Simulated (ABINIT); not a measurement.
The system is WN2.

```
W N
1.0
     2.91641    0.00000    0.00000
    -1.45821    2.52569    0.00000
     0.00000    0.00000    3.90111
W N
1 2
Direct
  0.66667 0.33333 0.50000
  0.00000 0.00000 0.18175
  0.00000 0.00000 0.81825
```

The cell comes from a database or a generator and needn't be the stable form of this composition.

Base run:

- Program: ABINIT 10.8.3 (patched build)
- Functional: LDA
- Potentials or basis: JTH PAW LDA v2.0
- Cutoff: 707 eV
- k mesh: 10 × 10 × 7
- Occupations: fermi-dirac, width 0.05 eV
- Spin: no spin polarisation

Its results: pressure -13.0 GPa; largest force 0.082 eV/Å.

The run is repeated on the same cell with these changes: functional from LDA to PBEsol; potentials or basis from JTH PAW LDA v2.0 to JTH PAW PBE v2.0. What comes out?

Pressure -4.9 GPa; largest force 0.104 eV/Å.

Caveats: the PAW data sets were made with another functional, which shifts forces and pressure a little (some runs).

Wall-clock times with 3 atoms in the input: PBEsol band structure, 2.2 min; LDA band structure, 2.4 min. They ran on one thread of Intel Xeon Platinum 8259CL (Skylake/Cascade Lake). The times give a sense of scale, and aren't a controlled comparison. The hosts were shared with other jobs, which can slow a run.
